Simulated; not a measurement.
Bands of LuNi₂

```
Lu Ni
1.0
     0.00000    3.54150    3.54150
     3.54150    0.00000    3.54150
     3.54150    3.54150    0.00000
Lu Ni
2 4
Direct
  0.50000 0.50000 0.50000
  0.75000 0.75000 0.75000
  0.12500 0.12500 0.12500
  0.62500 0.12500 0.12500
  0.12500 0.12500 0.62500
  0.12500 0.62500 0.12500
```

Atoms are numbered in the order listed.

The cell is COD entry 1522270, as deposited and not checked against the literature; nothing was relaxed.

Spin–orbit coupling is left out, though it moves levels of the heavy atoms by tenths of an eV or more.

Computed with DFT, PBE, all-electron LAPW, scalar-relativistic.

The runs use a Γ-centred 7×7×7 k mesh, Fermi–Dirac smearing of 0.05 eV, basis error target 1 meV/atom, spin-polarised from start moments Ni3 1.5, Ni4 1.5, Ni5 1.5, Ni6 1.5 μB (the moments died away, and the run ended non-magnetic).

Points in fractions of the reciprocal vectors of this cell: Γ (0, 0, 0), X (0.5, 0, 0.5), U (0.625, 0.25, 0.625), K (0.375, 0.375, 0.75), L (0.5, 0.5, 0.5), W (0.5, 0.25, 0.75). The path joins them by straight lines in the order Γ–X–U–K–Γ–L–W–X; legs that retrace an earlier one aren't tabulated. Energies are in eV from the Fermi level.

Task: List the levels at K between -14 and 8 eV.

Result: -4.96, -4.71, -4.66, -4.64 (×2), -4.63, -4.61 (×2), -4.60 (×2), -4.58, -4.55 (×3), -4.54, -4.47, -3.99, -3.40, -2.83, -2.69, -2.45, -2.39, -2.36, -2.34, -2.12, -2.08, -1.97, -1.96, -1.62, -1.53, -1.51, -1.41, -1.07, -1.05, -0.79, -0.61, -0.29, 0.18, 1.20, 1.74, 1.87, 2.26, 2.56, 3.63, 4.05, 4.63, 5.53, 5.77, 7.83 (×2).

Task: List the levels at U between -14 and 8 eV.

Result: -4.96, -4.71, -4.66, -4.64 (×2), -4.63, -4.61 (×2), -4.60 (×2), -4.58, -4.55 (×3), -4.54, -4.47, -3.99, -3.40, -2.83, -2.69, -2.45, -2.39, -2.36, -2.34, -2.12, -2.08, -1.97, -1.96, -1.62, -1.53, -1.51, -1.41, -1.07, -1.05, -0.79, -0.61, -0.29, 0.18, 1.20, 1.74, 1.87, 2.26, 2.56, 3.63, 4.05, 4.63, 5.53, 5.77, 7.83 (×2).

Task: List the levels at Γ between -14 and 8 eV.

Result: -7.93, -4.68, -4.66 (×3), -4.63 (×3), -4.55 (×3), -4.54, -4.53 (×3), -3.80, -3.38 (×3), -2.56 (×3), -2.47 (×2), -0.99 (×3), -0.97 (×3), -0.93 (×2), -0.83 (×2), -0.13 (×3), 0.02 (×3), 0.72, 1.91 (×3), 6.28, 6.42 (×2), 7.77 (×3).

Task: What is the band gap?

Result: none: bands cross the Fermi level, a metal.

The run behind this (6 atoms in its input) needed 3.6 min on 2 threads (processor not recorded). The program was a development build.
